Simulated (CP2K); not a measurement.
## In2Au under changes of volume

One of the cells (22.907 Å³/atom); the others are scaled copies at fixed shape and fractional positions:

```
Au In
1.0
     4.59761    0.00000    0.00000
     2.29880    3.98165    0.00000
     2.29880    1.32722    3.75393
Au In
1 2
Cartesian
  0.0000 0.0000 0.0000
  6.8964 3.9816 2.8154
  2.2988 1.3272 0.9385
```

| Quantity | Value |
| --- | --- |
| Program | CP2K 2026.2 |
| Functional | PBEsol |
| Potentials or basis | POTENTIAL_UZH Au GTH-PBE-q11, In GTH-PBE-q13; TZVP-MOLOPT-PBE-GTH basis |
| Density cutoff | 6803 eV |
| k mesh | 7 × 7 × 7 |
| Occupations | fermi-dirac, width 0.05 eV |
| Spin | no spin polarisation |

```tsv
volume (Å³/atom)	energy over the lowest point (meV/atom)	pressure (GPa)
21.532	59.34	9.1
21.990	36.99	6.8
22.448	20.73	4.8
22.907	9.84	3.1
23.365	3.15	1.7
23.823	0.00	0.4
24.281	?	?
```

**Question.** What does the run at 24.281 Å³/atom give?

**Answer.** Energy over the lowest point 0.22 meV/atom; pressure -0.7 GPa.

Worked out: A Birch-Murnaghan fit of order 3 (a polynomial in V^(-2/3)) to the other rows has its minimum at 24.10 Å³/atom, just outside them, with B0 = V·E''(V) = 46 GPa (rough, since the energies scatter). It gives -0.29 meV/atom at 24.281 Å³/atom, against the run's 0.22, and -dE/dV = -0.3 GPa, against -0.7.

Energies are extrapolated to zero smearing.

Caveats: with these potentials and basis sets, volumes of gold and of layered tellurides can stand 1.5 % and more from those of plane-wave programs; the potentials were made for another functional, which shifts forces and pressure; the basis of atomic orbitals isn't converged, which shifts pressures, moduli and gaps.

Time and hardware: 7 timed runs behind this (PBEsol single point; inputs of 3 atoms) took 1.7 to 2 min of wall time each (median 1.8 min), on one thread of Arm Neoverse V2. Launch command: `OMP_NUM_THREADS=1 cp2k.psmp -i in2au_eos.inp -o in2au_eos.out`. The hosts were shared with other jobs, which can slow a run.
